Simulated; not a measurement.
Density of states of NaRhO2 (R-3m, a = 3.116 Å, b = 3.116 Å, c = 15.321 Å, α = 90.00°, β = 90.00°, γ = 120.00°), in states per eV and primitive cell, averaged over bins of 0.4 eV. Method: DFT r2SCAN, scalar-relativistic, plane waves, PAW.

Settings: cutoff 500 eV, Γ-centred mesh 12×12×12 on the computed 4-atom cell, Gaussian smearing of 0.02 eV; no spin polarisation.

The cell is relaxed at this level. The states (both spins) are summed by tetrahedra on a 18×18×18 mesh at the self-consistent density. Energies are bin centres; the table starts no lower than −8 eV and ends at 6 eV, or lower where the solved bands end.

The gap is 1.76 eV at this level, with the zero inside it.

```
E − E_F (eV) total O 2p Rh 4d Na 3s O 2s
       -7.75   0.88  0.54   0.26   0.01  0.01
       -7.35   3.09  1.88   0.99   0.10  0.02
       -6.95   4.14  2.54   1.46   0.03  0.02
       -6.55   3.88  2.45   1.28   0.02  0.04
       -6.15   2.37  1.75   0.45   0.02  0.03
       -5.75   2.78  1.99   0.64   0.02  0.03
       -5.35   3.78  2.70   0.92   0.01  0.06
       -4.95   1.67  1.27   0.34   0.00  0.01
       -4.55   2.35  1.94   0.34   0.02  0.01
       -4.15   2.37  2.13   0.17   0.02  0.01
       -3.75   2.22  2.07   0.08   0.03  0.01
       -3.35   0.47  0.45   0.01   0.00  0.00
       -2.95   0.00  0.00   0.00   0.00  0.00
       -2.55   0.46  0.05   0.40   0.00  0.00
       -2.15   4.55  0.79   3.63   0.01  0.03
       -1.75   3.62  0.58   3.00   0.01  0.00
       -1.35   4.34  1.14   3.11   0.02  0.00
       -0.95   2.03  0.65   1.32   0.01  0.00
       -0.55   0.00  0.00   0.00   0.00  0.00
       -0.15   0.00  0.00   0.00   0.00  0.00
        0.25   0.00  0.00   0.00   0.00  0.00
        0.65   0.00  0.00   0.00   0.00  0.00
        1.05   1.04  0.24   0.63   0.06  0.09
        1.45   4.14  1.22   2.51   0.07  0.26
        1.85   3.63  1.41   2.06   0.03  0.05
        2.25   1.20  0.52   0.66   0.00  0.00
        2.65   0.00  0.00   0.00   0.00  0.00
        3.05   0.01  0.00   0.00   0.01  0.00
        3.45   0.06  0.00   0.00   0.03  0.02
        3.85   0.10  0.01   0.00   0.04  0.02
        4.25   0.13  0.01   0.00   0.06  0.03
        4.65   0.18  0.02   0.00   0.08  0.04
        5.05   0.24  0.04   0.01   0.11  0.04
        5.45   0.30  0.05   0.01   0.15  0.04
```

The columns after the total are the main Löwdin projections on the occupied valence shells of the potentials; 2 others are left out. The rest of the total lies in those, in shells that are empty in the free atom, which aren't projected, and between the atoms.

A ferromagnetic start lost its moments in a first run, so spin was left out; other magnetic orders weren't tried.

Cost: 1 run of about 2 core-minutes, on Intel Xeon Platinum 8259CL (Skylake/Cascade Lake) (shared hosts).